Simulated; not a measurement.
CsCl: energy along a strain

CsCl, Pm-3m, a = 4.123 Å (as given, not relaxed at this level: 1.0 GPa). The program: PBE, PAW, 420 eV, Γ-centred 6×6×6 mesh on 2 atoms, Gaussian smearing 0.05 eV; no spin polarisation. Cell vectors (Å): 4.123 0.000 0.000; 0.000 4.123 0.000; 0.000 0.000 4.123. The cell is strained by x per cent times the pattern (0 0 1 0 0 0) in the order xx yy zz yz xz xy (engineering shears), with fractional coordinates held. y is the free energy over the start, V0 = 35.044 Å³/atom.

| x (%) | y (meV/atom) |
| --- | --- |
| -6.00 | ? |
| -4.50 | 18.96 |
| -3.00 | 10.52 |
| -1.50 | 4.25 |
| 0.00 | 0.00 |
| 1.50 | -2.37 |
| 3.00 | -2.97 |
| 4.50 | -1.92 |
| 5.25 | -0.79 |
| 6.00 | 0.71 |

Q: Fit y = c1 x + c2 x² + c3 x³ to the other rows, get the stiffness along the pattern, and predict the missing energy.

A: Least squares on the rows shown. y = −2.1987 x + 0.42085 x² − 0.0058330 x³. The clamped-ion stiffness p·C·p = 2 × 4.208 eV × 160.2 / 35.044 Å³ = 38 GPa, which is C33 in these axes (C11 of the cubic crystal) (second derivative at the start, which stands under stress). At x = -6.00 the fit asked for gives 29.60 meV/atom. The run gave 29.76 meV/atom, so the fit is 0.16 meV/atom too low, 0.49 % of the span of the series, against an rms of 0.01 meV/atom on the fitted rows. The row lies outside the fitted range. With a term in x⁴ added, a fit to the same known rows predicts 29.74 meV/atom, so most of the miss is curvature that the known rows already hold.

Time and hardware: 10 of the runs behind this (PBE single point; inputs of 2 atoms) took 1.1 to 1.5 s of wall time each (median 1.1 s), on one thread of Arm Neoverse V1 (where recorded). Launch command of the longest: `dft run input.yaml --threads 1 --pin off --max-ram 2560MiB --backend cpu --events-out ev --progress --plain --runs-dir out`. Some hosts were shared with other jobs. The program was a development build.
